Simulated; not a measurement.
The system is YSb.

```
Sb Y
1.0
     0.00000    3.09500    3.09500
     3.09500    0.00000    3.09500
     3.09500    3.09500    0.00000
Sb Y
1 1
Direct
  0.00000 0.00000 0.00000
  0.50000 0.50000 0.50000
```

* Program: an electronic-structure code
* Task: relaxation of cell and atoms
* Functional: PBE
* Dispersion: D4
* Potentials or basis: built-in PAW
* Cutoff: 420 eV (not typed: the program's choice for these potentials)
* k mesh: 8 × 8 × 8
* Occupations: fermi-dirac, width 0.05 eV
* Spin: no spin polarisation

At the start: volume 29.65 Å³/atom.

Q: How do energy, volume and symmetry change on relaxing?

A: It ends after 5 steps and the volume is 28.86 Å³/atom (-2.7 %); space group Fm-3m (No. 225, to 0.05 Å).

Step by step:
```
step  energy change (eV)  largest force (eV/Å)  volume (Å³)
   1              0.0000                0.0000        59.29
   2             -0.0034                0.0000        56.51
   3             -0.0085                0.0000        57.77
   4             -0.0085                0.0000        57.72
   5             -0.0084                0.0000        57.72
```

Final structure:
```yaml
crystal:
  lattice:
    - [0.00000, 3.06733, 3.06733]
    - [3.06733, 0.00000, 3.06733]
    - [3.06733, 3.06733, 0.00000]
  atoms:
    - { symbol: Sb, position: [0.00000, 0.00000, 0.00000] }
    - { symbol: Y, position: [0.50000, 0.50000, 0.50000] }
```

Caveat: the plane-wave basis is chosen anew once the cell has moved, so the energies of steps on either side of that aren't comparable; pairwise dispersion overbinds metals, which lowers pressure and volume.

Run time: the PBE+D4 cell relaxation behind this (2 atoms in its input) took 3.8 s of wall time on 2 threads of Arm Neoverse V2, with a peak memory of 0.34 GiB. The command was `dft run input.yaml --threads 2 --pin off --max-ram 5632MiB --backend cpu --events-out ev --progress --plain --runs-dir out`. The host was shared, so the time is rough. The program was a development build.
